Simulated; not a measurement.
The system is FeO2.

```xyz
3
Lattice="1.4959 0.8636 4.9211 -1.4959 0.8636 4.9211 0.0000 -1.7273 4.9211" Properties=species:S:1:pos:R:3 pbc="T T T"
Fe    0.0000    0.0000    7.3817
O     0.0000    0.0000    3.4264
O     0.0000    0.0000   11.3371
```

The cell comes from a database or a generator and needn't be the stable form of this composition.

Base run:

```yaml
Program: an electronic-structure code
Functional: PBEsol
Potentials_or_basis: built-in PAW
Cutoff: "420 eV (not typed: the program's choice for these potentials)"
k_mesh: 10 × 10 × 10
Occupations: fermi-dirac, width 0.05 eV
Spin: collinear spin, ferromagnetic start
Starting_moments: "[3.0, 0.0, 0.0] μB"
Hubbard_terms: Fe d U = 3 eV
```

Its results: band gap on the k mesh none (metal or under the smearing width); pressure -7.4 GPa; net moment 4.00 μB per cell; site moments Fe +3.45; O +0.09 μB; largest force 0.542 eV/Å.

**Question.** The run is repeated on the same cell with these changes: hubbard terms from Fe d U = 3 eV to none; hubbard projectors from ortho-atomic (the default) to none. What comes out?

**Answer.** Band gap on the k mesh none (metal or under the smearing width); pressure -24.6 GPa; net moment 2.00 μB per cell; site moments Fe +1.77; O +0.03 μB; largest force 1.637 eV/Å.

Caveats: a cell with one magnetic atom can't hold antiferromagnetic order, which such compounds often take; the PAW data sets come from PBE, with cores solved anew for the run's functional, which leaves a small shift of forces and pressure; the magnetic or orbital state may not be the lowest (some runs); semilocal functionals often make such compounds metallic where correlation or magnetic order opens a gap, which also shifts bond lengths (some runs); forces of over 1 eV/Å show positions far from the minimum, so gaps and moduli don't describe the material at rest (some runs).

Timing: of two timed runs behind this (inputs of 3 atoms), the shorter took 16 s of wall time and the longer 2.6 min, on 2 threads of Arm Neoverse V2. Launch command: `dft run input.yaml --threads 2 --pin off --max-ram 5632MiB --backend cpu --events-out ev --progress --plain --runs-dir out`. The hosts were shared with other jobs. The program was a development build.
